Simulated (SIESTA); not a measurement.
In2Pt (Damiaoite):

```xyz
3
Lattice="0.0000 3.1820 3.1820 3.1820 0.0000 3.1820 3.1820 3.1820 0.0000" Properties=species:S:1:pos:R:3 pbc="T T T"
Pt    0.0000    0.0000    0.0000
In    4.7730    4.7730    4.7730
In    1.5910    1.5910    1.5910
```

```yaml
Program: SIESTA 5.4.2
Task: relaxation of cell and atoms
Functional: PBE
Potentials_or_basis: PseudoDojo 0.4 standard (PBE files)
Basis: DZP (energy shift 0.003 Ry; two zetas on semicore shells)
Grid_cutoff: 1200 Ry
Energy_shift: 0.003 Ry
k_mesh: 5 × 5 × 5
Occupations: fermi-dirac, width 0.05 eV
Spin: no spin polarisation
```

At the start: pressure 7.2 GPa; volume 21.48 Å³/atom.

Where does the relaxation end?

Over 5 steps the energy falls by 30.9 meV/atom and the volume is 22.94 Å³/atom (+6.8 %); space group Fm-3m (No. 225, to 0.05 Å).

Step by step:
| step | energy change (eV) | largest force (eV/Å) | pressure (GPa) | volume (Å³) |
| --- | --- | --- | --- | --- |
| 1 | 0.0000 | 0.0000 | 7.20 | 64.44 |
| 2 | -0.0195 | 0.0000 | 6.32 | 64.90 |
| 3 | -0.0921 | 0.0000 | 0.52 | 68.47 |
| 4 | -0.0927 | 0.0000 | -0.06 | 68.88 |
| 5 | -0.0927 | 0.0000 | 0.01 | 68.83 |

Final structure:
```
Pt In
1.0
     0.00002    3.25273    3.25273
     3.25273    0.00002    3.25273
     3.25273    3.25273    0.00002
Pt In
1 2
Direct
  0.00000 0.00000 0.00000
  0.75000 0.75000 0.75000
  0.25000 0.25000 0.25000
```

Caveat: short orbitals over semicore shells can move pressures by several GPa; the basis of atomic orbitals isn't converged, which shifts pressures, moduli and gaps.

The PBE cell relaxation behind this (3 atoms in its input) took 14 min of wall time on one thread of Intel Xeon Platinum 8488C (Sapphire Rapids). The command was `siesta In2Pt.fdf > In2Pt.out 2>&1`. The host was shared, so the time is rough.
